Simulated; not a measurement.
# YTe (Fm-3m): notebook

One crystal, YTe, is run at these levels: PBEsol; tasks: relaxation of cell and atoms.

Everything below comes from runs of the program. Logs are shortened: lines on timing, memory, paths and dates and some standing lists are left out, and cuts for length are marked.

## 1. Starting point

It takes space group Fm-3m (No. 225, cubic). Conventional cell: a = 6.080 Å, b = 6.080 Å, c = 6.080 Å, α = 90.00°, β = 90.00°, γ = 90.00°. Te (site symmetry m-3m) is surrounded by 6 Y at 3.04 Å. Y (site symmetry m-3m) has 6 Te at 3.04 Å as nearest neighbours.

## 2. Relaxation of cell and atoms, PBEsol, target pressure 10 GPa, at which the enthalpy is minimised

input.yaml reads:

```yaml
crystal:
  lattice:
    - [0.0, 3.04, 3.04]
    - [3.04, 0.0, 3.04]
    - [3.04, 3.04, 0.0]
  atoms:
    - { symbol: Te, position: [0.0, 0.0, 0.0] }
    - { symbol: "Y", position: [0.5, 0.5, 0.5] }
hamiltonian:
  xc: pbesol
  pseudopotentials: { kind: paw }
kpoints:
  mp_grid: { grid: [8, 8, 8] }
scf:
  occupations: { method: fermi_dirac, width: 0.05 }
output:
  forces: true
  stress: true
  eigenvalues: true
relax:
  f_tol: 0.01
  max_steps: 40
  cell: { stress_tol: 0.05, p_target: 10.0 }
```

Potentials or basis: built-in PAW.

Launch:

```sh
> dft run input.yaml --threads 2 --pin off --max-ram 5632MiB --backend cpu --events-out ev --progress --plain --runs-dir out
```

Log:

```text
Warning: RAYON_NUM_THREADS=2 ignored (pool sized by the plan → 2); use --threads N
Engine: dft, aarch64-unknown-linux-gnu
Pseudopotentials: kind: paw
Pseudopotential: Te, paw, valence charge 16, recommended cutoff 420 eV (normal), Te.paw
Pseudopotential: Y, paw, valence charge 11, recommended cutoff 420 eV (normal), Y.paw
Functional definition: PBEsol
  exchange = pbesol_x
  correlation = pbesol_c
Crystal: 2 atoms, lattice volume = 56.189 Å³
Basis set: ecut = 420 eV, 1067 PW (Γ), exchange–correlation on 60×60×60 points (8 copies of the dense FFT grid, shifted against one another)
Bands: 18, of which v1, the nominal top of the filled ones, is band 14 counted from 1 (13 counted from 0)
Symmetry: 48 space group operations
Space group: Fm-3m (ITA 225), of the structure as read, at distance tolerance 3.8e-5 Å
k-points: 29 of 512
Non-local potential: Te, projectors of the file, l = 0: 2, l = 1: 2, l = 2: 2, l = 3: 2
Non-local potential: Y, projectors of the file, l = 0: 3, l = 1: 2, l = 2: 2, l = 3: 1
PAW form: soft (Blöchl's): semilocal exchange-correlation on the pseudo side does not see the compensation charge
PAW frozen core: Te, regenerated for the run's functional, and the local potential with it (the file was generated under x = pbe(κ = 0.804, μ = 0.2195149727645171), c = pbe(β = 0.06672455060314922))
PAW frozen core: Y, regenerated for the run's functional, and the local potential with it (the file was generated under x = pbe(κ = 0.804, μ = 0.2195149727645171), c = pbe(β = 0.06672455060314922))
PAW one-centre angular grid: Te, 590 points (default); XC on 64 Gauss nodes
PAW one-centre angular grid: Y, 590 points (default); XC on 64 Gauss nodes
Initial density: superposition of atomic densities (neutral atoms: chi_scale 0, normalization atom), corrected by the library's trained network
Initial wavefunctions: pseudopotential atomic-orbital guess
Functional: x = pbesol(κ = 0.804, μ = 0.12345679012345678), c = pbesol(β = 0.046)
SCF iter   1: F=—  HF=-10699.344110 eV  |F-HF|=—  |Δ(HF+E_count)|=         —  Δρ=2.45e-3  dr2=3.67e-3  ethr=1.77e-3  ⟨swp⟩=6.3  Hψ=6088  notcnv=0  defer=1
automatic band count: the SCF goes on with 22 bands, as 18 were too few: the levels above may hold too much charge
preconditioner: auto → Kerker (q_TF=auto, 2.415 Å⁻¹)  [metal: Δε(μ)=0.091 eV  Ē_g=9.724 eV  σ=0.050 eV  W_gap=0.41  n_scr=14 (ndim 8)  ℏωp=14.9 eV  f_vac=0.000  D(μ)=1.96/eV (n_scr^D=14)]
SCF iter   2: F=—  HF=-10699.342099 eV  |F-HF|=—  |Δ(HF+E_count)|=   2.01e-3  Δρ=1.61e-3  dr2=1.82e-3  ethr=1.36e-5  ⟨swp⟩=2.0  Hψ=1028  notcnv=0  defer=2
SCF iter   3: F=—  HF=-10699.341760 eV  |F-HF|=—  |Δ(HF+E_count)|=   3.39e-4  Δρ=5.03e-4  dr2=1.04e-4  ethr=6.75e-6  ⟨swp⟩=2.0  Hψ=934  notcnv=0  defer=2
SCF iter   4: F=—  HF=-10699.341675 eV  |F-HF|=—  |Δ(HF+E_count)|=   8.53e-5  Δρ=3.02e-4  dr2=7.04e-5  ethr=3.87e-7  ⟨swp⟩=2.0  Hψ=940  notcnv=0  defer=2
SCF iter   5: F=—  HF=-10699.341653 eV  |F-HF|=—  |Δ(HF+E_count)|=   2.18e-5  Δρ=1.95e-4  dr2=2.54e-5  ethr=2.61e-7  ⟨swp⟩=1.8  Hψ=848  notcnv=0  defer=2
SCF iter   6: F=—  HF=-10699.341641 eV  |F-HF|=—  |Δ(HF+E_count)|=   1.19e-5  Δρ=7.24e-5  dr2=3.18e-6  ethr=9.40e-8  ⟨swp⟩=2.0  Hψ=920  notcnv=0  defer=2
SCF iter   7: F=—  HF=-10699.341639 eV  |F-HF|=—  |Δ(HF+E_count)|=   1.88e-6  Δρ=1.39e-5  dr2=1.14e-7  ethr=1.18e-8  ⟨swp⟩=2.0  Hψ=923  notcnv=0  defer=2
SCF iter   8: F=-10699.341639 eV  HF=-10699.341639 eV  |F-HF|=3.08e-9  |Δ(HF+E_count)|=   7.37e-8  Δρ=2.05e-6  dr2=2.32e-9  ethr=3.70e-10  ⟨swp⟩=8.4  Hψ=2419  notcnv=0
SCF 1 converged in 8 iterations: F = -10699.341639 eV  dr2 = 2.32e-9
relax step   1: F+E_penalty+E_count = -10699.34163935 eV  Δ(F+E_penalty+E_count) = +0.000e0 eV  max|allowed force component| = 6.732e-29 eV/Å  Δτ_max = 0.0000 Å  P = +0.048 GPa  Ω = 56.189 Å³  (8 SCF iters, dr2 threshold 1.00e-7 eV, accepted)
Crystal: 2 atoms, lattice volume = 48.365 Å³
Basis set: ecut = 420 eV, 941 PW (Γ), exchange–correlation on 60×60×60 points (8 copies of the dense FFT grid, shifted against one another)
Bands: 22, of which v1, the nominal top of the filled ones, is band 14 counted from 1 (13 counted from 0)
Initial density: handed on by an earlier stage of this run
Initial wavefunctions: those handed on with the density
iter 1 solved again at ethr=1.51e-4 eV; its pass at ethr=3.10e-3 eV (dr2=4.07e-2 eV) is discarded
SCF iter   1: F=—  HF=-10699.050558 eV  |F-HF|=—  |Δ(HF+E_count)|=         —  Δρ=6.27e-3  dr2=4.12e-2  ethr=1.51e-4  ⟨swp⟩=2.0  Hψ=4061  notcnv=0
preconditioner: auto → Kerker (q_TF=auto, 2.476 Å⁻¹)  [metal: Δε(μ)=0.013 eV  Ē_g=10.667 eV  σ=0.050 eV  W_gap=0.07  n_scr=14 (ndim 8)  ℏωp=16.0 eV  f_vac=0.000  D(μ)=1.93/eV (n_scr^D=14)]
SCF iter   2: F=—  HF=-10699.040482 eV  |F-HF|=—  |Δ(HF+E_count)|=   1.01e-2  Δρ=3.65e-3  dr2=1.35e-2  ethr=1.51e-4  ⟨swp⟩=2.0  Hψ=864  notcnv=0
SCF iter   3: F=—  HF=-10699.035608 eV  |F-HF|=—  |Δ(HF+E_count)|=   4.87e-3  Δρ=6.70e-4  dr2=2.52e-4  ethr=4.99e-5  ⟨swp⟩=2.1  Hψ=984  notcnv=0
SCF iter   4: F=—  HF=-10699.035569 eV  |F-HF|=—  |Δ(HF+E_count)|=   3.92e-5  Δρ=2.10e-4  dr2=3.03e-5  ethr=9.33e-7  ⟨swp⟩=2.4  Hψ=896  notcnv=0
SCF iter   5: F=—  HF=-10699.035566 eV  |F-HF|=—  |Δ(HF+E_count)|=   3.63e-6  Δρ=5.03e-5  dr2=1.83e-6  ethr=1.12e-7  ⟨swp⟩=2.1  Hψ=757  notcnv=0
SCF iter   6: F=-10699.035565 eV  HF=-10699.035565 eV  |F-HF|=1.06e-9  |Δ(HF+E_count)|=   3.10e-7  Δρ=8.34e-6  dr2=2.73e-8  ethr=7.41e-10  ⟨swp⟩=7.0  Hψ=2976  notcnv=0
SCF 2 converged in 6 iterations: F = -10699.035565 eV  dr2 = 2.73e-8
relax step   2: F+E_penalty+E_count = -10699.03556521 eV  Δ(F+E_penalty+E_count) = +3.061e-1 eV  max|allowed force component| = 1.400e-29 eV/Å  Δτ_max = 0.0000 Å  P = +14.283 GPa  Ω = 48.365 Å³  energy of the carried Pulay correction = +9.302e-4 eV  (6 SCF iters, dr2 threshold 2.00e-7 eV, accepted)
Crystal: 2 atoms, lattice volume = 50.479 Å³
Basis set: ecut = 420 eV, 965 PW (Γ), exchange–correlation on 60×60×60 points (8 copies of the dense FFT grid, shifted against one another)
iter 1 solved again at ethr=1.46e-5 eV; its pass at ethr=3.10e-3 eV (dr2=3.94e-3 eV) is discarded
SCF iter   1: F=—  HF=-10699.191457 eV  |F-HF|=—  |Δ(HF+E_count)|=         —  Δρ=1.89e-3  dr2=4.02e-3  ethr=1.46e-5  ⟨swp⟩=1.6  Hψ=3931  notcnv=0
preconditioner: auto → Kerker (q_TF=auto, 2.458 Å⁻¹)  [metal: Δε(μ)=0.058 eV  Ē_g=10.445 eV  σ=0.050 eV  W_gap=0.28  n_scr=14 (ndim 8)  ℏωp=15.7 eV  f_vac=0.000  D(μ)=1.98/eV (n_scr^D=14)]
SCF iter   2: F=—  HF=-10699.190484 eV  |F-HF|=—  |Δ(HF+E_count)|=   9.73e-4  Δρ=1.11e-3  dr2=1.35e-3  ethr=1.46e-5  ⟨swp⟩=1.0  Hψ=638  notcnv=0
SCF iter   3: F=—  HF=-10699.190008 eV  |F-HF|=—  |Δ(HF+E_count)|=   4.76e-4  Δρ=1.98e-4  dr2=2.14e-5  ethr=5.01e-6  ⟨swp⟩=2.0  Hψ=734  notcnv=0
SCF iter   4: F=—  HF=-10699.190011 eV  |F-HF|=—  |Δ(HF+E_count)|=   2.90e-6  Δρ=6.64e-5  dr2=3.28e-6  ethr=7.93e-8  ⟨swp⟩=2.5  Hψ=923  notcnv=0
SCF iter   5: F=—  HF=-10699.190011 eV  |F-HF|=—  |Δ(HF+E_count)|=   4.41e-7  Δρ=1.61e-5  dr2=2.05e-7  ethr=1.21e-8  ⟨swp⟩=2.3  Hψ=758  notcnv=0
SCF iter   6: F=-10699.190011 eV  HF=-10699.190011 eV  |F-HF|=3.56e-9  |Δ(HF+E_count)|=   3.79e-8  Δρ=3.17e-6  dr2=6.18e-9  ethr=7.41e-10  ⟨swp⟩=5.8  Hψ=2695  notcnv=0
SCF 3 converged in 6 iterations: F = -10699.190011 eV  dr2 = 6.18e-9
relax step   3: F+E_penalty+E_count = -10699.19001076 eV  Δ(F+E_penalty+E_count) = -1.544e-1 eV  max|allowed force component| = 1.160e-29 eV/Å  Δτ_max = 0.0000 Å  P = +9.337 GPa  Ω = 50.479 Å³  energy of the carried Pulay correction = +6.552e-4 eV  (6 SCF iters, dr2 threshold 2.00e-7 eV, accepted)
[... 8 lines left out ...]
relax step   4: F+E_penalty+E_count = -10699.17232808 eV  Δ(F+E_penalty+E_count) = +1.768e-2 eV  max|allowed force component| = 5.476e-29 eV/Å  Δτ_max = 0.0000 Å  P = +9.966 GPa  Ω = 50.185 Å³  energy of the carried Pulay correction = +6.923e-4 eV  (4 SCF iters, dr2 threshold 2.00e-7 eV, accepted)
Initial wavefunctions: pseudopotential atomic-orbital guess (no wavefunctions were taken with the density)
iter 1 solved again at ethr=1.68e-7 eV; its pass at ethr=3.10e-3 eV (dr2=4.53e-5 eV) is discarded
SCF iter   1: F=—  HF=-10699.171675 eV  |F-HF|=—  |Δ(HF+E_count)|=         —  Δρ=7.59e-5  dr2=4.58e-7  ethr=1.68e-7  ⟨swp⟩=3.1  Hψ=4972  notcnv=0
preconditioner: auto → Kerker (q_TF=auto, 2.460 Å⁻¹)  [metal: Δε(μ)=0.045 eV  Ē_g=10.454 eV  σ=0.050 eV  W_gap=0.22  n_scr=14 (ndim 8)  ℏωp=15.7 eV  f_vac=0.000  D(μ)=1.99/eV (n_scr^D=14)]
SCF iter   2: F=—  HF=-10699.171673 eV  |F-HF|=—  |Δ(HF+E_count)|=   2.07e-6  Δρ=3.89e-5  dr2=1.28e-7  ethr=1.70e-9  ⟨swp⟩=2.0  Hψ=994  notcnv=0
SCF iter   3: F=—  HF=-10699.171673 eV  |F-HF|=—  |Δ(HF+E_count)|=   8.90e-8  Δρ=9.27e-6  dr2=1.72e-8  ethr=4.73e-10  ⟨swp⟩=2.0  Hψ=899  notcnv=0
SCF iter   4: F=—  HF=-10699.171673 eV  |F-HF|=—  |Δ(HF+E_count)|=   2.46e-9  Δρ=1.22e-6  dr2=8.23e-10  ethr=6.36e-11  ⟨swp⟩=1.3  Hψ=659  notcnv=0
SCF iter   5: F=—  HF=-10699.171673 eV  |F-HF|=—  |Δ(HF+E_count)|=  2.91e-11  Δρ=2.69e-7  dr2=4.72e-11  ethr=3.05e-12  ⟨swp⟩=2.3  Hψ=917  notcnv=0
SCF iter   6: F=-10699.171673 eV  HF=-10699.171673 eV  |F-HF|=1.82e-12  |Δ(HF+E_count)|=  5.46e-12  Δρ=4.39e-8  dr2=7.35e-13  ethr=1.00e-12  ⟨swp⟩=6.8  Hψ=2661  notcnv=0
SCF 5 converged in 6 iterations: F = -10699.171673 eV  dr2 = 7.35e-13
relax step   5: F+E_penalty+E_count = -10699.17167280 eV  Δ(F+E_penalty+E_count) = +6.553e-4 eV  max|allowed force component| = 3.629e-29 eV/Å  Δτ_max = 0.0000 Å  P = +9.962 GPa  Ω = 50.185 Å³  stress off target by 3.78e-2 GPa  SCF on the basis re-selected at this cell (its energy is not comparable with the rows above)  (6 SCF iters)
basis re-selected at this cell: Δ(F+E_penalty+E_count) = +6.553e-4 eV, ΔP = -0.004 GPa vs the last step (what re-selecting the basis moved, of the pressure what is left beyond the Pulay correction that the steps carried, after the strain that the cell walked since its last selection, with what the two solves' SCF thresholds leave and, on support functions, any second-order correction that the steps lacked; it is no measure of the basis error at this ecutwfc). This SCF's stress stands 3.78e-2 GPa from its target on what of the cell is left free (relax.cell.stress_tol is 5.00e-2 GPa) and its largest allowed force component is 3.63e-29 eV/Å (relax.f_tol is 1.00e-2 eV/Å): within both
SCF converged after 6 iterations
Free energy (F): -10699.171673 eV
Harris-Foulkes:  -10699.171673 eV  (|F-HF|=1.82e-12)
Internal energy: -10699.157334 eV  (E = F + TS)
E sigma→0 (E₀):  -10699.164503 eV
Entropy (-TS):   -0.014339 eV (-7.169 meV/atom)
Fermi energy:    13.915946 eV
--- Per-component energies (eV) ---
  E_band       = -282.338614
  E_kinetic    = 494.140999
  E_local      = -1589.018168  (includes V_loc(G=0)·N_el)
  E_nonlocal   = -255.283021
  E_hartree    = 906.179740
  E_xc         = -299.297056
  E_vxc        = -308.044349  (∫ρ·V_xc dr)
  E_paw        = -7359.315529  (= ΣΔE_a)
  E_vpaw       = -436.493319  (= ΣTr[D̂ρ^β])
  E_aug_tail   = -0.000202  (compensation charges beyond the density's cutoff)
  E_ewald      = -2597.087685
  E_core_change = 0.523588  (= ΣΔE_core)
  E_smearing   = -0.014339  (= −TS)
  E_closure    = 0.000000  (closes the sum)
  Σ components = -10699.171673   (vs F -10699.171673, Δ=0.00e0)
--- Forces (eV/Å), atoms counted from 1 ---
  atom   1  Te    -0.00000000    -0.00000000    -0.00000000
  atom   2  Y      0.00000000    -0.00000000    -0.00000000
  max |Σ_I F_I| component: 6.21e-29 eV/Å
--- Stress (GPa, compression-positive) ---
        9.962237       0.000000       0.000000
        0.000000       9.962237       0.000000
        0.000000       0.000000       9.962237
  P = ⅓ Tr σ = 9.9622 GPa (99.622 kbar)
--- Band table (eV; the first three rows and the last of 29) ---
  k-point 0: bands = ["-29.3232", "-23.9245", "-23.9245", "-23.8860", "-23.8860", "-23.8860", "-9.3959", "-9.3959", "-9.3959", "0.2353", "11.9245", "11.9245", "11.9245", "13.5697", "13.5697", "13.5697", "14.3506", "14.3506", "16.3695", "19.1182", "25.4543", "25.4543"]
  k-point 1: bands = ["-29.3212", "-23.9247", "-23.9247", "-23.8859", "-23.8857", "-23.8857", "-9.4348", "-9.3959", "-9.3959", "0.4186", "10.7492", "11.2530", "11.2530", "13.8585", "13.8585", "13.9024", "15.2607", "15.2607", "17.3203", "19.7468", "23.3905", "24.0933"]
  k-point 2: bands = ["-29.3164", "-23.9253", "-23.9253", "-23.8856", "-23.8850", "-23.8850", "-9.5262", "-9.3960", "-9.3960", "0.9032", "9.0303", "10.3425", "10.3425", "14.2207", "14.5020", "14.5020", "17.0280", "17.0280", "18.6210", "20.7655", "22.1607", "22.1607"]
  k-point 28: bands = ["-29.3085", "-23.9246", "-23.9184", "-23.8846", "-23.8846", "-23.8820", "-9.5240", "-9.5240", "-9.4746", "1.4920", "9.1136", "9.1136", "9.1300", "14.8541", "14.8541", "15.8254", "16.9418", "17.2125", "20.9556", "21.6428", "21.6652", "21.6652"]
--- Relaxed structure (4 steps of the walk, 4 accepted, 1 SCFs on fresh bases) ---
  F+E_penalty+E_count = -10699.17167280 eV   max|allowed force component| = 3.629e-29 eV/Å   (the final SCF, on the basis selected at the relaxed cell)
  cell:  # Å, volume = 50.1852 Å³
    - [2.9043620587504864e-33, 2.9276243413148832, 2.9276243413148832]
    - [2.9276243413148832, 2.522209156283317e-33, 2.9276243413148832]
    - [2.9276243413148832, 2.9276243413148832, 2.8279314782570526e-33]
  atoms:
    - { symbol: Te, position: [1.1403532565451261e-33, -1.0981179507471606e-33, -5.0682366957564376e-34] }
    - { symbol: Y, position: [0.49999999999999994, 0.49999999999999994, 0.49999999999999994] }
```

Run time: 9.1 s. Hardware: 2 threads of Arm Neoverse N1, shared host; peak memory 0.35 GiB.

What came out:

| Quantity | Value |
| --- | --- |
| Free energy | -10699.1717 eV |
| Relaxed volume | 25.09 Å³/atom |
| Relaxed cell | a = 4.140 Å, b = 4.140 Å, c = 4.140 Å, α = 60.00°, β = 60.00°, γ = 60.00° |
| Space group after relaxing (to 0.05 Å) | Fm-3m (No. 225) |
| Energy change on relaxing (the enthalpy is what falls) | +85.0 meV/atom |
| Ionic steps | 5 |
| Pressure after relaxing | 10.0 GPa |
| Band gap on the k mesh | none (metal or under the smearing width) |

The path:
```tsv
step	energy change (eV)	largest force (eV/Å)	volume (Å³)
1	0.0000	0.0000	56.19
2	0.3061	0.0000	48.37
3	0.1516	0.0000	50.48
4	0.1693	0.0000	50.19
5	0.1700	0.0000	50.19
```

Final structure:
```xyz
2
Lattice="0.0000 2.9276 2.9276 2.9276 0.0000 2.9276 2.9276 2.9276 0.0000" Properties=species:S:1:pos:R:3 pbc="T T T"
Te    0.0000    0.0000    0.0000
Y     2.9276    2.9276    2.9276
```

Caveat: the plane-wave basis is chosen anew once the cell has moved, so the energies of steps on either side of that aren't comparable; the PAW data sets come from PBE, with cores solved anew for the run's functional, which leaves a small shift of forces and pressure.

## 3. Relaxation of cell and atoms, PBEsol, target pressure 20 GPa, at which the enthalpy is minimised

input.yaml: that of step 2 with these lines changed.

```diff
@@ -22,2 +22,2 @@
   max_steps: 40
-  cell: { stress_tol: 0.05, p_target: 10.0 }
+  cell: { stress_tol: 0.05, p_target: 20.0 }
```

Potentials or basis: built-in PAW.

Launch:

```sh
> dft run input.yaml --threads 2 --pin off --max-ram 5632MiB --backend cpu --events-out ev --progress --plain --runs-dir out
```

It took 11 s on 2 threads of Arm Neoverse N1, shared host; peak memory 0.34 GiB.

It converged, with:

| Item | Value |
| --- | --- |
| Free energy | -10698.8218 eV |
| Relaxed volume | 23.18 Å³/atom |
| Relaxed cell | a = 4.032 Å, b = 4.032 Å, c = 4.032 Å, α = 60.00°, β = 60.00°, γ = 60.00° |
| Space group after relaxing (to 0.05 Å) | Fm-3m (No. 225) |
| Energy change on relaxing (the enthalpy is what falls) | +259.9 meV/atom |
| Ionic steps | 6 |
| Pressure after relaxing | 20.0 GPa |
| Band gap on the k mesh | none (metal or under the smearing width) |

Step by step:
```
step  energy change (eV)  largest force (eV/Å)  volume (Å³)
   1              0.0000                0.0000        56.19
   2              0.3061                0.0000        48.37
   3              0.5910                0.0000        45.81
   4              0.5150                0.0000        46.39
   5              0.5188                0.0000        46.36
   6              0.5198                0.0000        46.36
```

Final structure:
```yaml
crystal:
  lattice:
    - [0.00000, 2.85134, 2.85134]
    - [2.85134, 0.00000, 2.85134]
    - [2.85134, 2.85134, 0.00000]
  atoms:
    - { symbol: Te, position: [0.00000, 0.00000, 0.00000] }
    - { symbol: Y, position: [0.50000, 0.50000, 0.50000] }
```

Levels at points of the mesh, in eV from the Fermi level:
| k point | band 10 | band 11 | band 12 | band 13 | band 14 | band 15 | band 16 | band 17 | band 18 | band 19 |
| --- | --- | --- | --- | --- | --- | --- | --- | --- | --- | --- |
| (0.00, 0.00, 0.00) | -13.96 | -1.82 | -1.82 | -1.82 | -0.42 | -0.42 | -0.42 | 0.49 | 0.49 | 3.21 |
| (0.00, 0.00, -0.50) | -12.11 | -7.05 | -4.55 | -4.55 | 1.96 | 2.24 | 2.24 | 2.58 | 5.40 | 5.40 |
| (0.00, -0.50, -0.50) | -12.87 | -5.31 | -3.16 | -3.16 | -2.50 | 1.70 | 2.58 | 3.32 | 3.32 | 4.92 |

Caveat: the volume moved by over 15 %; the plane-wave basis is chosen anew once the cell has moved, so the energies of steps on either side of that aren't comparable; the PAW data sets come from PBE, with cores solved anew for the run's functional, which leaves a small shift of forces and pressure. Spin-orbit coupling is left out, which matters for the levels of Te.

## 4. Relaxation of cell and atoms, PBEsol, target pressure 30 GPa, at which the enthalpy is minimised

input.yaml: that of step 3 with these lines changed.

```diff
@@ -22,2 +22,2 @@
   max_steps: 40
-  cell: { stress_tol: 0.05, p_target: 20.0 }
+  cell: { stress_tol: 0.05, p_target: 30.0 }
```

Launch:

```sh
> dft run input.yaml --threads 2 --pin off --max-ram 5632MiB --backend cpu --events-out ev --progress --plain --runs-dir out
```

Wall time 14 s (2 threads of Arm Neoverse N1, shared host); peak memory 0.34 GiB.

Results (log left out):

```yaml
Free_energy: -10698.3939 eV
Relaxed_volume: 21.80 Å³/atom
Relaxed_cell: a = 3.950 Å, b = 3.950 Å, c = 3.950 Å, α = 60.00°, β = 60.00°, γ = 60.00°
Space_group_after_relaxing_to_0.05_Å: Fm-3m (No. 225)
Energy_change_on_relaxing_the_enthalpy_is_what_falls: +473.9 meV/atom
Ionic_steps: 8
Pressure_after_relaxing: 30.0 GPa
Band_gap_on_the_k_mesh: none (metal or under the smearing width)
```

Step by step:
| step | energy change (eV) | largest force (eV/Å) | volume (Å³) |
| --- | --- | --- | --- |
| 1 | 0.0000 | 0.0000 | 56.19 |
| 2 | 0.3061 | 0.0000 | 48.37 |
| 3 | 1.2916 | 0.0000 | 41.95 |
| 4 | 0.9058 | 0.0000 | 43.82 |
| 5 | 0.9440 | 0.0000 | 43.61 |
| 6 | 0.9453 | 0.0000 | 43.61 |
| 7 | 0.9477 | 0.0000 | 43.60 |
| 8 | 0.9477 | 0.0000 | 43.60 |

Final structure:
```
Te Y
1.0
     0.00000    2.79342    2.79342
     2.79342    0.00000    2.79342
     2.79342    2.79342    0.00000
Te Y
1 1
Cartesian
  0.0000 0.0000 0.0000
  2.7934 2.7934 2.7934
```

Levels at points of the mesh, in eV from the Fermi level:
```
             k point  band 11  band 12  band 13  band 14  band 15  band 16  band 17  band 18
  (0.00, 0.00, 0.00)    -1.67    -1.67    -1.67    -0.48    -0.48    -0.48     0.54     0.54
 (0.00, 0.00, -0.50)    -7.28    -4.68    -4.68     2.09     2.37     2.37     2.80     5.69
(0.00, -0.50, -0.50)    -5.32    -3.06    -3.06    -2.71     1.85     2.98     3.56     3.56
```

Caveat: the volume moved by over 15 %; the plane-wave basis is chosen anew once the cell has moved, so the energies of steps on either side of that aren't comparable; the PAW data sets come from PBE, with cores solved anew for the run's functional, which leaves a small shift of forces and pressure.

## 5. The runs side by side

```tsv
cell	target pressure (GPa)	gap on the mesh (eV)	pressure (GPa)
relaxed to 10 GPa	10	none	10.0
relaxed to 20 GPa	20	none	20.0
relaxed to 30 GPa	30	none	30.0
```

Alike in all rows: task relaxation of cell and atoms; level PBEsol; potentials or basis built-in PAW; no spin polarisation; k mesh 8 × 8 × 8; cutoff (eV) 420; smearing fermi-dirac 0.05 eV.

Caveats: the plane-wave basis is chosen anew once the cell has moved, so the energies of steps on either side of that aren't comparable; the PAW data sets come from PBE, with cores solved anew for the run's functional, which leaves a small shift of forces and pressure; the volume moved by over 15 % (some runs).

Total energies depend on the potentials used, so only differences within one code and one set of settings carry meaning.
